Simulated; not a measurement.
Theory: DFT PBEsol, scalar-relativistic, plane waves, PAW.

Settings: cutoff 420 eV, Γ-centred mesh 8×8×8 on the computed 3-atom cell, Gaussian smearing of 0.02 eV; no spin polarisation.

Structure with the computed forces (eV/Å) in the last three columns:

```xyz
3
Lattice="3.2450 0.0000 0.0000 0.0000 1.4494 3.6218 0.0000 -1.4494 3.6218" Properties=species:S:1:pos:R:3:forces:R:3 pbc="T T T" pressure_GPa=7.03
Mg    1.6225    0.0000    0.4454    0.0000    0.0000   -5.6380
F     0.0000    0.0000    3.8090    0.0000    0.0000    1.3960
F     1.6225    0.0000    2.0837    0.0000    0.0000    4.2420
```

Stress tensor (GPa, compression positive):

```
-4.67  0.00  0.00
 0.00 -6.43  0.00
 0.00  0.00 32.18
```

This form isn't the usual stable structure of the compound.

The PBEsol single point behind this (3 atoms in its input) took 9.5 s of wall time on one thread (processor not recorded). The program was a development build.
